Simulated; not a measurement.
**⁵⁷Fe Mössbauer parameters in Cs2LiFeC6N6**

Cell: a Materials Project structure (computed, not necessarily an observed phase), taken as it stands.

```cif
data_Cs2LiFeC6N6
_symmetry_space_group_name_H-M 'Fm-3m'
_symmetry_Int_Tables_number 225
_cell_length_a 10.6431
_cell_length_b 10.6431
_cell_length_c 10.6431
_cell_angle_alpha 90.000
_cell_angle_beta 90.000
_cell_angle_gamma 90.000
loop_
_atom_site_label
_atom_site_type_symbol
_atom_site_symmetry_multiplicity
_atom_site_Wyckoff_symbol
_atom_site_fract_x
_atom_site_fract_y
_atom_site_fract_z
Cs Cs 8 c 0.2500 0.2500 0.2500
Li Li 4 b 0.5000 0.5000 0.5000
Fe Fe 4 a 0.0000 0.0000 0.0000
C C 24 e 0.5000 0.1793 0.5000
N N 24 e 0.5000 0.2899 0.5000
```

One atom of each set is listed; the run and its k-mesh use a cell of 16 atoms with edges of 7.53, 7.53, 7.53 Å.

Level of theory: DFT, PBE, plane waves and PAW, scalar-relativistic, collinear spin, 420 eV cutoff, Γ-centred 6×6×6 k-points, Fermi–Dirac smearing 0.05 eV. Start moments as typed (μB): 3 on each Fe, none on the rest.

Isomer shifts (against α-Fe) follow from the electron density at the nucleus, δ = α(ρ − ρ₀), with α = -0.366 mm s⁻¹ a₀³ and ρ₀ = 14904.00 a₀⁻³ from a line fitted to 10 measured compounds at this level of theory (rms miss 0.11 mm/s). ΔE_Q = ½eQV_zz(1 + η²/3)^½ with Q = 0.160 b for the 14.4 keV state. B_c is the Fermi-contact field along the atom's own moment; orbital and dipolar fields are not included.

(1) Give the isomer shift and quadrupole splitting and contact field of each Fe site.

Answers

(1) 

```json
{"site": "Fe", "atoms": "1", "first shell": "6 C at 1.91 Å", "ρ − ρ₀ (a₀⁻³)": "0.82", "δ (mm/s)": "-0.30", "ΔE_Q (mm/s)": "0.00", "η": "–", "|m| (μB)": "0.81", "B_c (T)": "-5.2"}
```



The largest force is 0.4 eV/Å, so the atoms aren't at the calculated equilibrium and relaxing them would move these values. Semilocal functionals can leave a metal where correlation in the d or f shell opens a gap in the real compound, and that would change the values at and beside Fe. The run lost most of its start moments on Fe; a state with other moments may lie lower. All moments are parallel here, as the start or the cell imposes; many such compounds order antiparallel, where fields and spin densities carried over to other atoms largely cancel. The magnetic order is the one that the run reached from its start moments, not necessarily the measured one. Shifts outside the range of the fitted compounds (-0.1 to 1.5 mm/s for Fe) are extrapolations. Semilocal functionals underestimate the core's spin polarisation, so contact fields of ionic iron come out too small in magnitude. On Fe B_c is a small difference of large parts, and can be wrong severalfold and even in sign.

Timing: the run behind this (16 atoms in its input) took 88 s on one thread of Intel Xeon Platinum 8259CL (Skylake/Cascade Lake), with a peak memory of 1.1 GiB. Command: `dft run input.yaml --threads 1 --pin off --max-ram 2560MiB --backend cpu --events-out ev --progress --plain --runs-dir out`. The host was shared, and the program was a development build.
